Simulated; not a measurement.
Theory: DFT PBE, scalar-relativistic, plane waves, PAW. All cells share a 420 eV cutoff and Γ-centred k meshes spaced at most about 0.3 Å⁻¹ (about 0.25 or finer for metals, 2π included). No spin polarisation in the final relaxations.

All energies are static (0 K, no zero-point motion).

Compare these two cells of Ga3Pt2, each relaxed at this level.

A.

```
Ga Pt
1.0
     4.69609    0.00000    0.00000
    -2.34805    4.06694    0.00000
     0.00000    0.00000    5.06910
Ga Pt
3 2
Direct
  0.00000 0.00000 0.00000
  0.33333 0.66667 0.50000
  0.66667 0.33333 0.50000
  0.33333 0.66667 0.00000
  0.66667 0.33333 0.00000
```

B.

```
Ga Pt
1.0
     3.93347    0.00000    0.00000
     0.00000    3.93347    0.00000
     0.00000    0.00000    6.47104
Ga Pt
3 2
Direct
  0.00000 0.50000 0.94227
  0.50000 0.00000 0.94227
  0.50000 0.50000 0.56026
  0.00000 0.00000 0.68588
  0.50000 0.50000 0.17790
```

Task: Which is lower in energy, and by how much?

Result: B is lower, by 38 meV/atom. A has space group P6/mmm (No. 191), 19.4 Å³/atom and no gap on its mesh; B has space group P4mm (No. 99), 20.0 Å³/atom and no gap. Counting all near atoms (those within 1.25 times the shortest distance at each site; a plus sign parts nearer from farther groups; a slash parts the counts of unlike sites), A has Ga 5/6, Pt 8 and B has Ga 1+4/8, Pt 5/4+4. The lower one is the more open, so pressure narrows the difference. Both come from invented guesses. A third cell relaxed alike, in P-3m1 (a cell as deposited in COD), lies 0.34 eV/atom below the lower of the two.

Spin–orbit coupling, which can matter for Pt, is left out. Cells relaxed within their symmetry can be saddle points.

Cost: 3 of the runs behind this (PBE cell relaxation; inputs of 5 atoms) took 2.3 to 4.8 min of wall time each, on one thread of Intel Xeon Platinum 8259CL (Skylake/Cascade Lake). Launch command: `dft run input.yaml --threads 1 --pin off --max-ram 2560MiB --backend cpu --events-out ev --progress --plain --runs-dir out`. The hosts were shared, so the times are rough. The program was a development build.
